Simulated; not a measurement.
# ZrSe3: relaxing the atoms and phonons, part 2 of 2

Aim: for ZrSe3, 2 runs in a chain (relaxing the atoms and phonons).

DFT r2SCAN, scalar-relativistic, plane waves, PAW. Earlier steps stand in the parts before.

### 3 Phonons

It takes the final geometry of step 2.

input.yaml reads:

```yaml
crystal:
  lattice:
    - [5.41, 0.0, 0.0]
    - [0.0, 3.77, 0.0]
    - [-1.2334725165, 0.0, 9.36915394]
  atoms:
    - { symbol: Zr, position: [0.7144598505, 0.25, 0.3426543319] }
    - { symbol: Zr, position: [0.2855401495, 0.75, 0.6573456681] }
    - { symbol: Se, position: [0.8863651388, 0.75, 0.1659444164] }
    - { symbol: Se, position: [0.1136348612, 0.25, 0.8340555836] }
    - { symbol: Se, position: [0.4544740752, 0.75, 0.1727482346] }
    - { symbol: Se, position: [0.5455259248, 0.25, 0.8272517654] }
    - { symbol: Se, position: [0.7628556715, 0.75, 0.5540117082] }
    - { symbol: Se, position: [0.2371443285, 0.25, 0.4459882918] }
scf:
  occupations: { method: fixed }
output:
  forces: true
  stress: true
  eigenvalues: true
kpoints:
  mp_grid: { grid: [5, 7, 3] }
hamiltonian:
  xc: r2scan
phonons:
  method: dfpt
  dielectric: true
  rigid_motions: translations
```

Command:

```console
$ dft run input.yaml --threads 8 --pin off --max-ram 32768MiB --backend cpu --events-out ev --progress --plain --runs-dir out
```

The log of the run:

```text
Warning: RAYON_NUM_THREADS=8 ignored (pool sized by the plan → 8); use --threads N
Engine: dft, x86_64-unknown-linux-gnu
Pseudopotentials: kind: paw
Pseudopotential: Zr, paw, valence charge 12, recommended cutoff 500 eV (meta_gga), Zr.paw
Pseudopotential: Se, paw, valence charge 16, recommended cutoff 500 eV (meta_gga), Se.paw
Functional definition: r2SCAN
  parameter k0 = 0.174
  parameter k1 = 0.065
  parameter a1 = 4.9479
  exchange = r2scan_x(k0 = k0, k1 = k1, a1 = a1)
  correlation = r2scan_c
Crystal: 8 atoms, lattice volume = 191.090 Å³
Basis set: ecut = 500 eV, 4809 PW (Γ), exchange–correlation on 200×150×360 points (125 copies of the dense FFT grid, shifted against one another)
Bands: 72, of which v1, the nominal top of the filled ones, is band 60 counted from 1 (59 counted from 0)
Symmetry: 4 space group operations
k-points: 53 of 105 (irreducible under 1 space group operation, time reversal used)
Non-local potential: Zr, projectors of the file, l = 0: 3, l = 1: 2, l = 2: 2, l = 3: 2
Non-local potential: Se, projectors of the file, l = 0: 2, l = 1: 2, l = 2: 3, l = 3: 1
PAW form: soft (Blöchl's): semilocal exchange-correlation on the pseudo side does not see the compensation charge
PAW frozen core: Zr, regenerated for the run's functional (the file was generated under x = pbe(κ = 0.804, μ = 0.2195149727645171), c = pbe(β = 0.06672455060314922))
PAW frozen core: Se, regenerated for the run's functional (the file was generated under x = pbe(κ = 0.804, μ = 0.2195149727645171), c = pbe(β = 0.06672455060314922))
PAW one-centre angular grid: Zr, 590 points (default); XC on 160 Gauss nodes
PAW one-centre angular grid: Se, 590 points (default); XC on 160 Gauss nodes
Initial density: superposition of atomic densities (neutral atoms: chi_scale 0, normalization atom), corrected by the library's trained network
Initial wavefunctions: pseudopotential atomic-orbital guess
Functional: x = r2scan, c = r2scan; τ floored in thin density (d = 2e-4 eV/Å³)
SCF iter   1: F=—  HF=-41268.585882 eV  |F-HF|=—  |Δ(HF+E_count)|=         —  Δρ=9.49e-3  dr2=3.56e-1  dr2_τ=4.94e-2  ethr=1.77e-3  ⟨swp⟩=4.4  Hψ=11305  notcnv=0  defer=461
preconditioner: auto → Resta (q_TF=auto, 2.525 Å⁻¹)  ε∞=4.8  [insulator: Δε(μ)=0.996 eV  Ē_g=9.193 eV  n_scr=56 (ndim 8)  ℏωp=17.8 eV  f_vac=0.057  ε∞_Penn≈4.8]
SCF iter   2: F=—  HF=-41268.657593 eV  |F-HF|=—  |Δ(HF+E_count)|=   7.17e-2  Δρ=3.78e-3  dr2=2.52e-2  dr2_τ=7.38e-3  ethr=2.97e-4  ⟨swp⟩=2.6  Hψ=5677  notcnv=0  defer=528
SCF iter   3: F=—  HF=-41268.663779 eV  |F-HF|=—  |Δ(HF+E_count)|=   6.19e-3  Δρ=1.86e-3  dr2=4.47e-3  dr2_τ=2.03e-4  ethr=2.10e-5  ⟨swp⟩=2.0  Hψ=6757  notcnv=0  defer=530
SCF iter   4: F=—  HF=-41268.666062 eV  |F-HF|=—  |Δ(HF+E_count)|=   2.28e-3  Δρ=4.56e-4  dr2=2.74e-4  dr2_τ=2.16e-5  ethr=3.73e-6  ⟨swp⟩=2.0  Hψ=4849  notcnv=0  defer=530
SCF iter   5: F=—  HF=-41268.666229 eV  |F-HF|=—  |Δ(HF+E_count)|=   1.67e-4  Δρ=1.15e-4  dr2=2.61e-5  dr2_τ=9.53e-7  ethr=2.28e-7  ⟨swp⟩=2.0  Hψ=6740  notcnv=0  defer=530
SCF iter   6: F=—  HF=-41268.666248 eV  |F-HF|=—  |Δ(HF+E_count)|=   1.86e-5  Δρ=3.67e-5  dr2=2.42e-6  dr2_τ=9.65e-8  ethr=2.17e-8  ⟨swp⟩=2.0  Hψ=6639  notcnv=0  defer=251
SCF iter   7: F=—  HF=-41268.666334 eV  |F-HF|=—  |Δ(HF+E_count)|=   8.59e-5  Δρ=1.15e-5  dr2=4.96e-7  dr2_τ=2.12e-8  ethr=2.02e-9  ⟨swp⟩=2.0  Hψ=6830  notcnv=0  defer=251
SCF iter   8: F=—  HF=-41268.666334 eV  |F-HF|=—  |Δ(HF+E_count)|=   8.09e-8  Δρ=4.65e-6  dr2=4.86e-8  dr2_τ=1.70e-9  ethr=4.14e-10  ⟨swp⟩=2.0  Hψ=5579  notcnv=0  defer=251
SCF iter   9: F=—  HF=-41268.666334 eV  |F-HF|=—  |Δ(HF+E_count)|=   3.08e-8  Δρ=1.03e-6  dr2=2.75e-9  dr2_τ=1.43e-10  ethr=4.05e-11  ⟨swp⟩=2.0  Hψ=5579  notcnv=0  defer=251
SCF iter  10: F=—  HF=-41268.666334 eV  |F-HF|=—  |Δ(HF+E_count)|=   1.35e-9  Δρ=3.38e-7  dr2=4.17e-10  dr2_τ=3.00e-11  ethr=2.29e-12  ⟨swp⟩=2.0  Hψ=6639  notcnv=0  defer=251
SCF iter  11: F=—  HF=-41268.666334 eV  |F-HF|=—  |Δ(HF+E_count)|=  8.00e-11  Δρ=1.45e-7  dr2=1.20e-10  dr2_τ=6.26e-12  ethr=1.00e-12  ⟨swp⟩=12.7  Hψ=21896  notcnv=0
SCF iter  12: F=-41268.666334 eV  HF=-41268.666334 eV  |F-HF|=2.18e-11  |Δ(HF+E_count)|=  1.46e-11  Δρ=3.92e-8  dr2=4.13e-12  dr2_τ=1.98e-13  ethr=1.00e-12  ⟨swp⟩=5.9  Hψ=15339  notcnv=0
SCF 1 converged in 12 iterations: F = -41268.666334 eV  dr2 = 4.13e-12
NSCF: frozen V_eff on 9 k-points
DFPT response loops at Γ: preconditioner auto → Resta (q_TF=auto, 2.525 Å⁻¹)  ε∞=8.1 (no band partly filled); β = 1.00, the filter's whole step (`scf.mixing.beta` (0.50) is not read by the response loops at its default; to damp them type it under 1.00, their step now; it binds the ground state too); Broyden in place of MSR1
── the response to a field inside a basis, on 10×14×6 k-points: an SCF that follows is theirs, and a resumed run solves both again ──
Bands: 61, of which v1, the nominal top of the filled ones, is band 60 counted from 1 (59 counted from 0)
k-points: 210 of 840
Initial density: handed on by an earlier stage of this run
Initial wavefunctions: pseudopotential atomic-orbital guess (no wavefunctions were taken with the density)
Eigensolver: Dense (210 Hₖ)
SCF iter   1: F=—  HF=-41268.397972 eV  |F-HF|=—  |Δ(HF+E_count)|=         —  Δρ=4.80e-4  dr2=1.89e-4  dr2_τ=6.27e-5  ethr=1.00e-1
preconditioner: auto → Resta (q_TF=auto, 2.525 Å⁻¹)  ε∞=7.0  [insulator: Δε(μ)=0.742 eV  Ē_g=7.276 eV  n_scr=56 (ndim 8)  ℏωp=17.8 eV  f_vac=0.059  ε∞_Penn≈7.0]
SCF iter   2: F=—  HF=-41268.398152 eV  |F-HF|=—  |Δ(HF+E_count)|=   1.80e-4  Δρ=2.76e-4  dr2=6.50e-5  dr2_τ=1.09e-5  ethr=1.58e-7
SCF iter   3: F=—  HF=-41268.398235 eV  |F-HF|=—  |Δ(HF+E_count)|=   8.26e-5  Δρ=4.31e-5  dr2=6.39e-6  dr2_τ=5.44e-7  ethr=5.42e-8
SCF iter   4: F=—  HF=-41268.398235 eV  |F-HF|=—  |Δ(HF+E_count)|=   5.73e-8  Δρ=2.07e-5  dr2=7.42e-7  dr2_τ=4.64e-8  ethr=5.32e-9
SCF iter   5: F=-41268.398235 eV  HF=-41268.398235 eV  |F-HF|=4.28e-9  |Δ(HF+E_count)|=   6.96e-7  Δρ=4.28e-6  dr2=4.14e-8  dr2_τ=1.52e-9  ethr=6.18e-10
SCF 1 converged in 5 iterations: F = -41268.398235 eV  dr2 = 4.14e-8
DFPT response loops at Γ: preconditioner auto → Resta (q_TF=auto, 2.525 Å⁻¹)  ε∞=9.0 (no band partly filled); β = 1.00, the filter's whole step (`scf.mixing.beta` (0.50) is not read by the response loops at its default; to damp them type it under 1.00, their step now; it binds the ground state too); Broyden in place of MSR1
WARN: field response: inside a basis, on 10×14×6 points, no mesh in reach settles it: take ε∞, Z* and everything formed from them with what they may err, as stated (eps_inf_uncertainty, zstar_uncertainty_e), and compare with field_mesh: kpoints on a denser kpoints.mp_grid
WARN: field response: ε∞ stands inside a basis, on 10×14×6 points; the force constants stand on the 5×7×3 k-mesh, whose period is 10.20 times the interband length at k = (0.4000, 0.0000, 0.3333), direct gap 1.276 eV, under 14: take them and everything formed from them as unconverged, and compare with a denser kpoints.mp_grid
SCF converged after 12 iterations
Free energy (F): -41268.666334 eV
Harris-Foulkes:  -41268.666334 eV  (|F-HF|=2.18e-11)
Internal energy: -41268.666334 eV  (E = F + TS)
E sigma→0 (E₀):  -41268.666334 eV
Fermi energy:    9.234681 eV
--- Per-component energies (eV) ---
  E_band       = -2564.228870
  E_kinetic    = 1379.324367
  E_local      = -16356.017511  (includes V_loc(G=0)·N_el)
  E_nonlocal   = -3415.240195
  E_hartree    = 7875.896731
  E_xc         = -904.909005
  E_vxc        = -1060.638494  (∫ρ·V_xc dr)
  E_paw        = -17490.791744  (= ΣΔE_a)
  E_vpaw       = 1081.089485  (= ΣTr[D̂ρ^β])
  E_aug_tail   = -0.001232  (compensation charges beyond the density's cutoff)
  E_vtau       = 55.461227  (kinetic-family band-sum trace: ∫τ·v_τ [+ j·A + Jᵃ·Aᵃ] dr)
  E_ewald      = -12346.009640
  E_core_change = -10.918105  (= ΣΔE_core)
  E_smearing   = -0.000000  (= −TS)
  E_closure    = -0.000000  (closes the sum)
  Σ components = -41268.666334   (vs F -41268.666334, Δ=0.00e0)
--- Forces (eV/Å), atoms counted from 1 ---
  atom   1  Zr    -0.00055638    -0.00000000    -0.00022027
  atom   2  Zr     0.00055638     0.00000000     0.00022027
  atom   3  Se    -0.00002104    -0.00000000    -0.00068903
  atom   4  Se     0.00002104     0.00000000     0.00068903
  atom   5  Se    -0.00000644     0.00000000     0.00066550
  atom   6  Se     0.00000644    -0.00000000    -0.00066550
  atom   7  Se    -0.00005615    -0.00000000    -0.00062051
  atom   8  Se     0.00005615     0.00000000     0.00062051
  max |Σ_I F_I| component: 1.08e-19 eV/Å
--- Stress (GPa, compression-positive) ---
        1.499755       0.000000       0.000643
        0.000000       1.053917       0.000000
        0.000643       0.000000       1.411591
  P = ⅓ Tr σ = 1.3218 GPa (13.218 kbar)
--- Band table (eV; the first three rows and the last of 53) ---
  k-point 0: bands = ["-41.5613", "-41.5604", "-39.3640", "-39.3640", "-39.2647", "-39.2646", "-39.2620", "-39.2619", "-39.2539", "-39.2538", "-39.2240", "-39.2240", "-39.2137", "-39.2136", "-39.0541", "-39.0539", "-39.0499", "-39.0499", "-39.0297", "-39.0296", "-39.0260", "-39.0260", "-38.2909", "-38.2897", "-38.2868", "-38.2866", "-38.2780", "-38.2777", "-38.2765", "-38.2738", "-38.2700", "-38.2695", "-18.9708", "-18.9430", "-18.8671", "-18.8608", "-18.8083", "-18.7918", "-6.1526", "-5.8154", "-4.0511", "-2.9685", "-2.0969", "-2.0776", "3.2093", "3.5759", "4.6240", "4.7387", "4.9007", "5.9816", "6.1569", "6.7465", "7.1987", "8.1920", "8.4637", "8.5684", "8.5871", "8.6885", "9.1424", "9.2347", "10.3134", "10.6989", "12.2496", "12.4892", "12.5720", "12.8698", "13.0031", "13.0598", "13.1279", "13.6862", "14.3774", "14.5163"]
  k-point 1: bands = ["-41.5613", "-41.5604", "-39.3640", "-39.3640", "-39.2647", "-39.2646", "-39.2620", "-39.2619", "-39.2539", "-39.2538", "-39.2240", "-39.2240", "-39.2137", "-39.2136", "-39.0541", "-39.0539", "-39.0499", "-39.0499", "-39.0297", "-39.0296", "-39.0260", "-39.0260", "-38.2909", "-38.2897", "-38.2868", "-38.2866", "-38.2780", "-38.2777", "-38.2765", "-38.2738", "-38.2700", "-38.2695", "-18.9707", "-18.9431", "-18.8671", "-18.8608", "-18.8083", "-18.7918", "-6.0916", "-5.8947", "-4.0253", "-2.9682", "-2.0977", "-2.0768", "3.2771", "3.5343", "4.0108", "4.7533", "5.7613", "5.9704", "6.1497", "6.7979", "7.2556", "7.9554", "8.2620", "8.5369", "8.5937", "8.6811", "9.1174", "9.1639", "10.2108", "10.8249", "12.2669", "12.4574", "12.5838", "12.8782", "12.8986", "13.0348", "13.1244", "13.9691", "14.4037", "14.6623"]
  k-point 2: bands = ["-41.5601", "-41.5593", "-39.3640", "-39.3640", "-39.2646", "-39.2646", "-39.2619", "-39.2619", "-39.2539", "-39.2539", "-39.2240", "-39.2240", "-39.2137", "-39.2136", "-39.0539", "-39.0538", "-39.0498", "-39.0498", "-39.0297", "-39.0296", "-39.0259", "-39.0259", "-38.2909", "-38.2898", "-38.2868", "-38.2866", "-38.2778", "-38.2776", "-38.2763", "-38.2740", "-38.2699", "-38.2694", "-18.9624", "-18.9395", "-18.8943", "-18.8908", "-18.8043", "-18.7894", "-6.0627", "-5.7705", "-3.9920", "-2.9638", "-2.0544", "-2.0370", "3.3158", "3.5443", "4.6919", "4.8330", "4.9285", "5.8030", "6.0933", "6.6408", "6.7267", "8.0123", "8.2440", "8.2966", "8.3709", "8.4488", "8.4993", "8.8229", "10.8113", "11.1671", "12.3902", "12.5157", "12.5614", "12.6880", "12.7467", "13.0069", "13.3907", "13.6648", "14.6452", "14.6496"]
  k-point 52: bands = ["-41.5597", "-41.5595", "-39.3595", "-39.3595", "-39.2684", "-39.2684", "-39.2610", "-39.2610", "-39.2534", "-39.2534", "-39.2249", "-39.2249", "-39.2150", "-39.2149", "-39.0539", "-39.0537", "-39.0498", "-39.0498", "-39.0297", "-39.0296", "-39.0259", "-39.0259", "-38.2908", "-38.2904", "-38.2866", "-38.2865", "-38.2780", "-38.2776", "-38.2755", "-38.2747", "-38.2697", "-38.2696", "-18.9550", "-18.9475", "-18.8939", "-18.8927", "-18.8023", "-18.7975", "-5.7193", "-5.5465", "-3.7071", "-3.4445", "-2.9043", "-2.6797", "4.5798", "4.9333", "5.3955", "5.6293", "5.7820", "5.9667", "6.1492", "6.4558", "6.8478", "7.3453", "7.4095", "7.6766", "8.1611", "8.3626", "8.4667", "8.6268", "10.3332", "10.4983", "11.1822", "11.3167", "11.8882", "12.1773", "12.4348", "12.5811", "13.4201", "13.4549", "13.8979", "13.9880"]
--- Phonons (Γ-DFPT): 12 representative perturbations + reference, on 53 of 105 k-points (Σ response iterations 97) ---
  k mesh reduced under 1 symmetry operation, with k and −k counted as one. Each operation leaves every solved perturbation unchanged. A smaller set is not considered because the functional reads the kinetic-energy density
  ASR residual: 1.378e-4 → 0.000e0 eV/Å²; symmetrization residual: 3.734e-5 eV/Å²
  ASR residual per site (eV/Å²): 1.38e-4 1.38e-4 7.11e-5 7.11e-5 1.05e-4 1.05e-4 4.83e-5 4.83e-5
  Γ frequencies (cm⁻¹): 0.00 0.00 0.00 48.04 55.06 66.28 69.25 71.22 77.30 108.65 128.93 135.42 137.21 173.84 177.22 178.60 185.17 189.46 213.79 223.82 229.09 249.79 298.36 301.28
  ε∞ (high-frequency dielectric tensor):
       11.554501     0.000000    -0.033478
        0.000000    10.301701     0.000000
       -0.033478     0.000000     6.477617
  ε⁰ (static dielectric tensor: ions relaxed, cell fixed):
       13.595241     0.000000     0.029327
        0.000000    17.324990     0.000000
        0.029327     0.000000     6.966011
  ε⁰ − ε∞ (ionic part):
        2.040740    -0.000000     0.062805
       -0.000000     7.023289     0.000000
        0.062805     0.000000     0.488394
  softest optical mode at Γ: 48.04 cm⁻¹; the repairs (sum rule, projections) moved no ω² at Γ by more than (1.90 cm⁻¹)²
  Born effective charges Z* (e; rows j = field, columns β = displacement):
    site 0:
         2.57111    0.00000    0.03158
         0.00000    5.58910    0.00000
         0.03048    0.00000    1.90069
    site 1:
         2.57111    0.00000    0.03158
         0.00000    5.58910    0.00000
         0.03048    0.00000    1.90069
    site 2:
        -0.03959   -0.00000   -0.13709
         0.00000   -1.60598   -0.00000
         0.73419   -0.00000   -0.44264
    site 3:
        -0.03959   -0.00000   -0.13709
         0.00000   -1.60598   -0.00000
         0.73419   -0.00000   -0.44264
    site 4:
        -0.47342    0.00000    0.12725
        -0.00000   -1.53581   -0.00000
        -0.74517   -0.00000   -0.37403
    site 5:
        -0.47342    0.00000    0.12725
        -0.00000   -1.53581   -0.00000
        -0.74517   -0.00000   -0.37403
    site 6:
        -2.05811   -0.00000   -0.02174
        -0.00000   -2.44731   -0.00000
        -0.01950   -0.00000   -1.08403
    site 7:
        -2.05811   -0.00000   -0.02174
        -0.00000   -2.44731   -0.00000
        -0.01950   -0.00000   -1.08403
  Z* charge neutrality: 5.606e-2 e pre-enforcement
  solved inside a basis spanned on kpoints, on 10×14×6 k-points, which do not settle them: ε∞ is read to err by 1.1e-1, Z* by 7.7e-2 e (field_mesh: kpoints solves on kpoints); Z* is corrected for what the basis lacks
  optical modes at Γ without the LO–TO term, one row a degenerate level:
      ω (cm⁻¹)  modes    IR ((D/Å)²/amu)
         48.04      1             0.0000
         55.06      1             0.0785
         66.28      1             0.0356
         69.25      1             0.0000
         71.22      1             0.0000
         77.30      1             0.0000
        108.65      1             0.0000
        128.93      1             0.1254
        135.42      1             0.0000
        137.21      1             1.2015
        173.84      1             0.0173
        177.22      1             0.0000
        178.60      1             0.0000
        185.17      1             0.0000
        189.46      1            22.0243
        213.79      1             0.0000
        223.82      1             4.6115
        229.09      1             0.0000
        249.79      1             1.2342
        298.36      1             2.1790
        301.28      1             0.0000
  optical modes at Γ + LO–TO along q̂ = [1.0000, 0.0000, 0.0000]:
      ω (cm⁻¹)  modes    IR ((D/Å)²/amu)
         48.04      1             0.0000
         55.65      1             0.0574
         66.28      1             0.0356
         69.25      1             0.0000
         71.22      1             0.0000
         77.30      1             0.0000
        108.65      1             0.0000
        128.93      1             0.1254
        135.42      1             0.0000
        140.85      1             0.9125
        173.87      1             0.0145
        177.22      1             0.0000
        178.60      1             0.0000
        185.17      1             0.0000
        189.46      1            22.0243
        213.79      1             0.0000
        229.09      1             0.0000
        233.87      1             4.8980
        249.80      1             1.2421
        298.48      1             2.1974
        301.28      1             0.0000
  optical modes at Γ + LO–TO along q̂ = [0.0000, 1.0000, 0.0000]:
      ω (cm⁻¹)  modes    IR ((D/Å)²/amu)
         48.04      1             0.0000
         55.06      1             0.0785
         66.44      1             0.0114
         69.25      1             0.0000
         71.22      1             0.0000
         77.30      1             0.0000
        108.65      1             0.0000
        129.17      1             0.0250
        135.42      1             0.0000
        137.21      1             1.2015
        173.84      1             0.0173
        177.22      1             0.0000
        178.60      1             0.0000
        185.17      1             0.0000
        213.79      1             0.0000
        223.82      1             4.6115
        229.09      1             0.0000
        244.64      1            22.1490
        249.79      1             1.2342
        298.36      1             2.1790
        301.28      1             0.0000
  optical modes at Γ + LO–TO along q̂ = [0.0000, 0.0000, 1.0000]:
      ω (cm⁻¹)  modes    IR ((D/Å)²/amu)
         48.04      1             0.0000
         55.07      1             0.0784
         66.28      1             0.0356
         69.25      1             0.0000
         71.22      1             0.0000
         77.30      1             0.0000
        108.65      1             0.0000
        128.93      1             0.1254
        135.42      1             0.0000
        137.21      1             1.2011
        173.86      1             0.0165
        177.22      1             0.0000
        178.60      1             0.0000
        185.17      1             0.0000
        189.46      1            22.0243
        213.79      1             0.0000
        223.82      1             4.6118
        229.09      1             0.0000
        253.47      1             0.9344
        301.28      1             0.0000
        304.85      1             2.4799
```

Wall time 13 min (8 threads of Intel Xeon Platinum 8488C (Sapphire Rapids), shared host); peak memory 7.2 GiB.

Optical levels at the zone centre, without the three acoustic modes and without the macroscopic field of LO modes (i: imaginary):

| cm⁻¹ | modes | IR intensity ((D/Å)²/amu) |
| --- | --- | --- |
| 48 | 1 | 0.00 |
| 55 | 1 | 0.08 |
| 66 | 1 | 0.04 |
| 69 | 1 | 0.00 |
| 71 | 1 | 0.00 |
| 77 | 1 | 0.00 |
| 109 | 1 | 0.00 |
| 129 | 1 | 0.13 |
| 135 | 1 | 0.00 |
| 137 | 1 | 1.20 |
| 174 | 1 | 0.02 |
| 177 | 1 | 0.00 |
| 179 | 1 | 0.00 |
| 185 | 1 | 0.00 |
| 189 | 1 | 22.02 |
| 214 | 1 | 0.00 |
| 224 | 1 | 4.61 |
| 229 | 1 | 0.00 |
| 250 | 1 | 1.23 |
| 298 | 1 | 2.18 |
| 301 | 1 | 0.00 |

Diagonal Born charges in e, distinct sites:

| atom | Z*xx | Z*yy | Z*zz | mean |
| --- | --- | --- | --- | --- |
| Zr1 | 2.57 | 5.59 | 1.90 | 3.35 |
| Se3 | -0.04 | -1.61 | -0.44 | -0.70 |
| Se5 | -0.47 | -1.54 | -0.37 | -0.79 |
| Se7 | -2.06 | -2.45 | -1.08 | -1.86 |

Each polar mode adds Δε = (4.92064×10⁷/V)·S/ν² along y (S its oscillator strength in e²/amu, ν in cm⁻¹, V = 191.09 Å³):

| ν (cm⁻¹) | S_yy | Δε |
| --- | --- | --- |
| 66.3 | 0.0015 | 0.09 |
| 128.9 | 0.0054 | 0.08 |
| 189.5 | 0.9546 | 6.85 |

The sum is 7.02; with ε∞,yy = 10.30 that makes 17.32, and the run's static tensor has 17.32.

### 4 The runs side by side

What follows sums up all 2 parts.

| step | volume (Å³/atom) | pressure (GPa) | energy (eV) | gap on the mesh (eV) | time |
| --- | --- | --- | --- | --- | --- |
| 2 | 23.89 | 1.3 | -41268.666 | 0.92 | 42 s |

```
                                 quantity                          value
optical modes at Γ (without the LO field)                 48 to 301 cm⁻¹
                     ε∞, principal values             6.48, 10.30, 11.55
                    ε0 with the ions free                7.0, 13.6, 17.3
                        mean Born charges  Zr +3.35, Se -1.86 to -0.70 e
                   LO modes for q along y                       245 cm⁻¹
```

In words: All optical modes at Γ are real, so no distortion that keeps the cell lowers the energy to second order; that says nothing of other wave vectors. The ions give 25 % of the static dielectric constant, most of it from the mode at 189 cm⁻¹. The log warns that the force constants on this k mesh, and the frequencies and static response formed from them, are not converged. Layers here are held mostly by dispersion, which this level lacks, so their spacing and the stiffness across them are unreliable there.

These are semilocal Kohn-Sham gaps, which aren't the measured quantity. Such gaps usually fall short of the measured ones.
